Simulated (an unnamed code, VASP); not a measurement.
**One calculation of CdTe, two programs**

The input INCAR:

```
PREC     = Accurate       # precision mode
ENCUT    = 520            # plane-wave cutoff, eV
EDIFF    = 1E-6           # SCF threshold, eV
ISMEAR   = 0              # smearing method
SIGMA    = 0.02           # smearing width, eV
LREAL    = F              # projectors in reciprocal space
LASPH    = T              # aspherical terms in the spheres
NELM     = 100            # most SCF steps
ALGO     = Fast           # electronic algorithm
ISIF     = 2              # what is computed and relaxed
LWAVE    = F              # write WAVECAR
LCHARG   = F              # write CHGCAR
GGA      = PS             # functional
NBANDS   = 26             # bands
```

The input KPOINTS:

```
regular mesh
0
Gamma
  9 9 4
```

The input POSCAR:

```
CdTe
1.0
    4.5451848991      0.0000000000      0.0000000000
   -2.2725924495      3.9362455875      0.0000000000
    0.0000000000      0.0000000000      7.4188494712
Cd Te
2 2
Direct
    0.3333333333      0.6666666667      0.0000000000
    0.6666666667      0.3333333333      0.5000000000
    0.3333333333      0.6666666667      0.3850000000
    0.6666666667      0.3333333333      0.8850000000
```

Input for the unnamed code:

```yaml
crystal:
  lattice:
    - [4.5451848991, 0.0, 0.0]
    - [-2.2725924495, 3.9362455875, 0.0]
    - [0.0, 0.0, 7.4188494712]
  atoms:
    - { symbol: Cd, position: [0.3333333333, 0.6666666667, 0.0] }
    - { symbol: Cd, position: [0.6666666667, 0.3333333333, 0.5] }
    - { symbol: Te, position: [0.3333333333, 0.6666666667, 0.385] }
    - { symbol: Te, position: [0.6666666667, 0.3333333333, 0.885] }
basis:
  ecutwfc: 420
kpoints:
  mp_grid: { grid: [9, 9, 4] }
hamiltonian:
  xc: pbesol
scf:
  occupations: { method: gaussian, width: 0.02 }
output:
  forces: true
  stress: true
  eigenvalues: true
```

Alike in both runs: task single point; functional PBEsol; k mesh 9 × 9 × 4; occupations gaussian, width 0.02 eV; no spin polarisation.

|  | VASP | unnamed code |
| --- | --- | --- |
| version | VASP 6.6.1 | unnamed code |
| potentials or method | VASP PAW PBE potentials, release 64 (Cd, Te) | scalar-relativistic, plane waves, PAW |
| plane-wave cutoff (eV) | 520 | 420 |
| valence electrons in the cell | 36 | 72 |

VASP gave:

| Quantity | Value |
| --- | --- |
| gap on the k mesh at the Fermi level (eV) | 0.81 |
| least direct gap on the mesh (eV) | 0.81 |
| pressure (GPa) | 1.6 |
| largest component of the traceless stress (GPa) | 1.09 |
| rms of the force components (eV/Å) | 0.177 |

Task: Estimate the unnamed code's values.

Result: gap on the k mesh at the Fermi level (eV): 0.81; least direct gap on the mesh (eV): 0.81; pressure (GPa): 1.4; largest component of the traceless stress (GPa): 1.06; rms of the force components (eV/Å): 0.173.

Atom by atom the forces differ by 0.004 eV/Å (rms over components). The functional is the same, so the differences come from potentials, cutoffs and numerics. The two sets of potentials don't hold the same shells in valence.

Caveats: the PAW data sets were made with another functional, which shifts forces and pressure a little (VASP); spin-orbit coupling is left out, which moves the levels of the heavy elements.

Cost of the runs:

|  | unnamed code | VASP |
| --- | --- | --- |
| wall time | 41 s | not given |
| run on | 1 thread | 1 core |
| processor | not recorded | Intel Xeon Platinum 8488C (Sapphire Rapids) |
| launch command | `dft run input.yaml --threads 1 --pin off --max-ram 1331MiB --backend cpu --events-out ev --progress --plain --runs-dir out` | `mpirun -np 1 vasp_std > vasp.out` |

Each time is that of a single run on a shared host, so it is rough. A run may also have computed things that aren't shown. The unnamed code was a development build. These times show the scale of the cost.
